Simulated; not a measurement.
A plane-wave DFT run (scalar-relativistic PAW potentials unless the input names others): input and command.

```yaml
crystal:
  lattice:
    - [2.7774223936, 1.6035455667, 4.5414128263]
    - [-2.7774223936, 1.6035455667, 4.5414128263]
    - [0.0, -3.2070911332, 4.5414128264]
  atoms:
    - { symbol: Li, position: [0.5, 0.5, 0.5] }
    - { symbol: Nb, position: [0.0, 0.0, 0.0] }
    - { symbol: F, position: [0.2398859946, 0.7514515981, 0.2572122004] }
    - { symbol: F, position: [0.236481936, 0.2205476157, 0.7715021568] }
    - { symbol: F, position: [0.7514676416, 0.2572255442, 0.2398721535] }
    - { symbol: F, position: [0.7601140054, 0.2485484019, 0.7427877996] }
    - { symbol: F, position: [0.763518064, 0.7794523843, 0.2284978432] }
    - { symbol: F, position: [0.2485323584, 0.7427744558, 0.7601278465] }
basis:
  ecutwfc: 420
kpoints:
  mp_grid: { grid: [1, 1, 1] }
hamiltonian:
  xc: pbesol
scf:
  occupations: { method: gaussian, width: 0.05 }
  max_iter: 80
output:
  forces: true
  eigenvalues: true
  stress: true
```

```bash
dft run input.yaml --threads 2 --pin off --max-ram 5120MiB --backend cpu --events-out ev --progress --plain --runs-dir out
```

Abridged log:
```
Basis set: ecut = 420 eV, 2421 PW (Γ), exchange–correlation on 80×80×80 points (8 copies of the dense FFT grid, shifted against one another)
Bands: 37, of which v1, the nominal top of the filled ones, is band 29 counted from 1 (28 counted from 0)
Symmetry: 2 space group operations
k-points: 1
SCF iter   1: F=—  HF=-9508.139017 eV  |F-HF|=—  |Δ(HF+E_count)|=         —  Δρ=7.55e-3  dr2=3.33e-2  ethr=1.77e-3  ⟨swp⟩=7.0  Hψ=164  notcnv=0  defer=1
SCF iter   2: F=—  HF=-9508.134360 eV  |F-HF|=—  |Δ(HF+E_count)|=   4.66e-3  Δρ=3.13e-3  dr2=5.35e-3  ethr=5.73e-5  ⟨swp⟩=2.0  Hψ=75  notcnv=0  defer=1
SCF iter   3: F=—  HF=-9508.134176 eV  |F-HF|=—  |Δ(HF+E_count)|=   1.84e-4  Δρ=1.57e-3  dr2=1.72e-3  ethr=9.23e-6  ⟨swp⟩=3.0  Hψ=64  notcnv=0
automatic band count: iteration 3 solves 36 bands in place of 37: the levels show a gap, and the empty bands left out lie too high to hold charge; the band table lists the bands solved (type scf.n_extra_bands for more)
SCF iter   4: F=—  HF=-9508.134378 eV  |F-HF|=—  |Δ(HF+E_count)|=   2.02e-4  Δρ=2.58e-4  dr2=1.19e-4  ethr=2.97e-6  ⟨swp⟩=3.0  Hψ=65  notcnv=0
SCF iter   5: F=—  HF=-9508.134371 eV  |F-HF|=—  |Δ(HF+E_count)|=   7.28e-6  Δρ=1.91e-4  dr2=2.85e-5  ethr=2.06e-7  ⟨swp⟩=2.0  Hψ=59  notcnv=0
SCF iter   6: F=—  HF=-9508.134411 eV  |F-HF|=—  |Δ(HF+E_count)|=   4.04e-5  Δρ=5.93e-5  dr2=3.71e-6  ethr=4.92e-8  ⟨swp⟩=2.0  Hψ=55  notcnv=0
SCF iter   7: F=—  HF=-9508.134408 eV  |F-HF|=—  |Δ(HF+E_count)|=   2.62e-6  Δρ=1.74e-5  dr2=2.59e-7  ethr=6.39e-9  ⟨swp⟩=2.0  Hψ=56  notcnv=0
SCF iter   8: F=-9508.134408 eV  HF=-9508.134408 eV  |F-HF|=1.21e-8  |Δ(HF+E_count)|=   1.95e-7  Δρ=4.31e-6  dr2=2.44e-8  ethr=1.72e-10  ⟨swp⟩=6.0  Hψ=133  notcnv=0
SCF 1 converged in 8 iterations: F = -9508.134408 eV  dr2 = 2.44e-8
SCF converged after 8 iterations
Free energy (F): -9508.134408 eV
Harris-Foulkes:  -9508.134408 eV  (|F-HF|=1.21e-8)
Internal energy: -9508.134408 eV  (E = F + TS)
E sigma→0 (E₀):  -9508.134408 eV
Fermi energy:    1.852321 eV
--- Forces (eV/Å), atoms counted from 1 ---
  atom   1  Li     0.00000000     0.00000000     0.00000000
  atom   2  Nb     0.00000000     0.00000000     0.00000000
  atom   3  F     -0.81936322     0.45486119    -0.66489481
  atom   4  F      0.10095772     2.07926355     1.46845590
  atom   5  F      0.80391686     0.48057497    -0.66563105
  atom   6  F      0.81936322    -0.45486119     0.66489481
  atom   7  F     -0.10095772    -2.07926355    -1.46845590
  atom   8  F     -0.80391686    -0.48057497     0.66563105
--- Stress (GPa, compression-positive) ---
       -1.736561       0.315599       0.223265
        0.315599      10.453033       8.633526
        0.223264       8.633526       4.322108
  P = ⅓ Tr σ = 4.3462 GPa (43.462 kbar)
```

**Question.** What should be changed?

**Answer.** The fault is one k-point for a small cell (kpoints.mp_grid.grid: [6, 6, 6] → [1, 1, 1], the first being the value of the sound run). Setting it back cures it. The run converged all the same, with an energy at zero smearing 130 meV/atom above the reference's, pressure 4.35 GPa, largest force 2.548 eV/Å, gap on the mesh 4.78 eV, so convergence alone doesn't show that an input is right. A reference run from the same start on usual settings converged with pressure 1.77 GPa, largest force 3.013 eV/Å, gap on the mesh 4.95 eV.

Time: 0.71 s on 2 threads of Arm Neoverse V1, on a shared host, peak memory 0.31 GiB.